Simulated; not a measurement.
**SnSe2 as a strained film**

Theory: DFT PBEsol, scalar-relativistic, plane waves, PAW. Settings: 420 eV cutoff, 12×12×6 k-mesh, Gaussian smearing of 0.02 eV, no spin polarisation.

The relaxed crystal:

```yaml
crystal:
  lattice:
    - [3.81745, 0.00000, 0.00000]
    - [-1.90872, 3.30601, 0.00000]
    - [0.00000, 0.00000, 6.15468]
  atoms:
    - { symbol: Sn, position: [0.00000, 0.00000, 0.00000] }
    - { symbol: Se, position: [0.66667, 0.33333, 0.74217] }
    - { symbol: Se, position: [0.33333, 0.66667, 0.25783] }
```

The a-b plane is strained alike in both directions, as on a substrate, while c and the atoms relax within the symmetry that the strain leaves. Stress is positive in compression; energies are free energies at the smearing used, per atom.

| strain (%) | c (Å) | σ in plane (GPa) | ΔE (meV/atom) |
| --- | --- | --- | --- |
| -6.0 | 6.5142 | 9.33 | 82.10 |
| -4.0 | 6.4215 | 5.63 | 34.20 |
| -2.0 | 6.3014 | 2.55 | 8.02 |
| +0.0 | 6.1547 | 0.01 | 0.00 |
| +2.0 | 5.9806 | -2.04 | 6.77 |
| +4.0 | 5.7495 | -3.52 | 24.76 |
| +6.0 | 5.4523 | -4.28 | 48.48 |

Get the biaxial modulus twice, from the stresses and from the energies of the innermost pair.

From stress: M = −Δσ/Δε = (2.55 − (-2.04)) / 0.040 = 115 GPa. Two in-plane directions each store σε/2, so the energy density is Mε²: M = (mean ΔE)/(V ε²) = 7.39 meV / (25.892 Å³ × 0.020²) × 0.16022 GPa Å³/meV = 114 GPa. The two agree.

How well does Mε², with M from the stresses, predict the outermost points?

66.8 meV predicted against 82.1 computed at -6.0 %; 66.8 meV predicted against 48.5 computed at +6.0 %. Compression costs more than stretching, the usual sign of bonds that stiffen as they shorten.

How does c respond, and up to what thickness can a film with 1 % or 2 % misfit stay coherent on a thick substrate?

c answers with ε_c = −1.31 ε. In an isotropic solid that ratio is 2ν/(1 − ν), so ν = r/(2 + r) = 0.40. A film of thickness h stores Mε²h per area, 11.5 mJ/m² per nm at 1 %. The Matthews–Blakeslee balance for pure edge misfit dislocations, h = b/(8πf(1 + ν)) × (ln(h/b) + 1), with b taken as the in-plane vector a = 3.82 Å, solved by iteration, gives 3.5 nm at f = 1 % and 1.1 nm at 2 %. This is an isotropic estimate in which the moduli cancel; the real Burgers vector, glide system, anisotropy and slow kinetics can shift it by a factor of a few, mostly upward.

Cost: 7 runs of about 9.2 core-minutes in all, on Arm Neoverse V2 (shared hosts).